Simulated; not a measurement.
BaC2:

```
CELL_PARAMETERS angstrom
-2.20352 2.20352 3.63449
2.20352 -2.20352 3.63449
2.20352 2.20352 -3.63449
ATOMIC_POSITIONS crystal
Ba 0.00000 0.00000 0.00000
C 0.41299 0.41299 0.00000
C 0.58701 0.58701 0.00000
```

The cell comes from a database or a generator and needn't be the stable form of this composition.

Base run:

```yaml
Program: an electronic-structure code
Functional: HSE06
Potentials_or_basis: built-in PAW
Cutoff: 420 eV
Density_cutoff: 1680 eV
k_mesh: 6 × 6 × 6
Occupations: fixed
Spin: no spin polarisation
```

Its results: band gap on the k mesh 2.90 eV, indirect (least direct gap 3.46 eV); largest force 0.927 eV/Å.

Problem. The run is repeated on the same cell with these changes: functional from HSE06 to PBE0; level from hse06 to pbe0. What comes out?

Solution. Band gap on the k mesh 3.64 eV, indirect (least direct gap 4.19 eV); largest force 0.960 eV/Å.

Caveats: spin-orbit coupling is left out, which moves the levels of the heavy elements; the PAW data sets come from PBE, with cores solved anew for the run's functional, which leaves a small shift of forces and pressure.

Not every run made on this cell is shown here.

Wall times with 3 atoms in the input: PBE0 band structure, 48 s; HSE06 band structure, 56 s. They ran on one NVIDIA H100 GPU, with 2 threads of AMD EPYC 7R13 (Zen 3). The times give a sense of scale, and aren't a controlled comparison. The hosts were shared, so the times are rough. The program was a development build.
